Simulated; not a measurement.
TiS under changes of volume

One of the cells (14.870 Å³/atom); the others are scaled copies at fixed shape and fractional positions:

```xyz
2
Lattice="3.2672 0.0000 0.0000 -1.6336 2.8295 0.0000 0.0000 0.0000 3.2171" Properties=species:S:1:pos:R:3 pbc="T T T"
Ti    1.6336    0.9432    0.0000
S     0.0000    0.0000    1.6085
```

The cell comes from a database or a generator and needn't be the stable form of this composition.

| Property | Result |
| --- | --- |
| Program | unnamed code |
| Functional | PBEsol |
| Potentials or basis | all-electron LAPW, scalar-relativistic |
| Cutoff | 244 eV (chosen from the basis error) |
| Basis error allowed | 0.001 eV/atom |
| k mesh | 9 × 9 × 8 |
| Occupations | fermi-dirac, width 0.05 eV |
| Spin | no spin polarisation |

```tsv
volume (Å³/atom)	energy over the lowest point (meV/atom)	pressure (GPa)
13.978	4.19	4.1
14.275	0.00	0.5
14.572	?	?
14.870	9.70	-5.5
15.167	22.34	-8.0
15.465	39.44	-10.3
15.762	60.53	-12.3
```

Question: What does the run at 14.572 Å³/atom give?

Answer: Energy over the lowest point 2.06 meV/atom; pressure -2.7 GPa.

Worked out: A Birch-Murnaghan fit of order 3 (a polynomial in V^(-2/3)) to the other rows has its minimum at 14.32 Å³/atom with B0 = V·E''(V) = 159 GPa and B' = 4.4 at fixed shape and positions, which overstates the stiffness. It gives 2.05 meV/atom at 14.572 Å³/atom, against the run's 2.06, and -dE/dV = -2.7 GPa, against -2.7.

Energies are extrapolated to zero smearing.

Cost: 7 timed runs behind this (PBEsol single point; inputs of 2 atoms) took 14 to 15 s of wall time each (median 15 s), on one thread of Arm Neoverse V1. Launch command: `dft run input.yaml --threads 1 --pin off --max-ram 3072MiB --backend cpu --events-out ev --progress --plain --runs-dir out`. The hosts were shared with other jobs. The program was a development build.
